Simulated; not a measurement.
Relaxation path: AgSbTe2

DFT, r2SCAN, PAW with the program's default frozen-core files, scalar-relativistic; a Γ-centred 10×10×10 k mesh, Fermi–Dirac smearing of 0.05 eV, no spin polarisation. The run relaxes cell and atoms at a target pressure of 0 GPa.

Command: `dft run input.yaml --threads 1 --pin off --max-ram 3072MiB --backend cpu --events-out ev --progress --plain --runs-dir out` It took 3.5 min on 1 thread of Intel(R) Xeon(R) Platinum 8488C (Sapphire Rapids), with other jobs on the host, peak memory 1.1 GiB.

```yaml
crystal:
  lattice:
    - [2.1449, 1.2383585924, 7.0053333333]
    - [-2.1449, 1.2383585924, 7.0053333333]
    - [0.0, -2.4767171848, 7.0053333333]
  atoms:
    - { symbol: Ag, position: [0.5, 0.5, 0.5] }
    - { symbol: Sb, position: [0.0, 0.0, 0.0] }
    - { symbol: Te, position: [0.24998, 0.24998, 0.24998] }
    - { symbol: Te, position: [0.75002, 0.75002, 0.75002] }
kpoints:
  mp_grid: { grid: [10, 10, 10] }
scf:
  occupations: { method: fermi_dirac, width: 0.05 }
hamiltonian:
  xc: r2scan
  pseudopotentials: { kind: paw }
output:
  forces: true
  stress: true
  write_density: true
  write_potential: true
  elf: true
  volumetric_format: npy
relax:
  f_tol: 0.005
  max_steps: 50
  cell: {}
```

Each step lists its free energy a cell above the last geometry, the pressure, the cell vectors (Å), and Cartesian positions (Å) with forces (eV/Å).

The first step:

```
step 1  dF = 48.11 meV  P = 1.65 GPa
  cell 2.1449 1.2384 7.0053  -2.1449 1.2384 7.0053  0.0000 -2.4767 7.0053
  Ag 0.0000 0.0000 10.5080   0.0000 0.0000 0.0000
  Sb 0.0000 0.0000 0.0000   0.0000 0.0000 0.0000
  Te 0.0000 0.0000 5.2536   0.0000 0.0000 -0.5279
  Te 0.0000 0.0000 15.7624   0.0000 0.0000 0.5279
```

Spin–orbit coupling is left out, which matters for the heavy atoms. The PAW files were made under PBE.

Where does the relaxation end, and by which steps?

After 4 geometries, with conventional a, b, c = 4.337, 4.337, 20.891 Å, at 28.365 Å³/atom (+1.63 % against the start) in space group R-3m, with a shortest distance of 3.007 Å. The further steps:
```
step 2  dF = 98.50 meV  P = -2.26 GPa  (not accepted)
  cell 2.1859 1.2620 7.0898  -2.1859 1.2620 7.0898  0.0000 -2.5240 7.0898
  Ag 0.0000 0.0000 10.6347   0.0000 0.0000 0.0000
  Sb 0.0000 0.0000 0.0000   0.0000 0.0000 0.0000
  Te 0.0000 0.0000 5.1417   0.0000 0.0000 0.6472
  Te 0.0000 0.0000 16.1277   0.0000 0.0000 -0.6472
step 3  dF = 0.81 meV  P = -0.30 GPa
  cell 2.1718 1.2539 6.9728  -2.1718 1.2539 6.9728  0.0000 -2.5078 6.9728
  Ag 0.0000 0.0000 10.4592   0.0000 0.0000 0.0000
  Sb 0.0000 0.0000 0.0000   0.0000 0.0000 0.0000
  Te 0.0000 0.0000 5.1490   0.0000 0.0000 0.0450
  Te 0.0000 0.0000 15.7693   0.0000 0.0000 -0.0450
step 4  dF = 0.00 meV  P = -0.04 GPa
  cell 2.1687 1.2521 6.9638  -2.1687 1.2521 6.9638  0.0000 -2.5042 6.9638
  Ag 0.0000 0.0000 10.4457   0.0000 0.0000 0.0000
  Sb 0.0000 0.0000 0.0000   0.0000 0.0000 0.0000
  Te 0.0000 0.0000 5.1472   0.0000 0.0000 0.0037
  Te 0.0000 0.0000 15.7442   0.0000 0.0000 -0.0037
step 5  dF = -0.34 meV  P = -0.03 GPa  (same geometry on a basis chosen anew; earlier energies don't compare to the last digit)
  cell 2.1687 1.2521 6.9638  -2.1687 1.2521 6.9638  0.0000 -2.5042 6.9638
  Ag 0.0000 0.0000 10.4457   0.0000 0.0000 0.0000
  Sb 0.0000 0.0000 0.0000   0.0000 0.0000 0.0000
  Te 0.0000 0.0000 5.1472   0.0000 0.0000 0.0037
  Te 0.0000 0.0000 15.7442   0.0000 0.0000 -0.0037
```
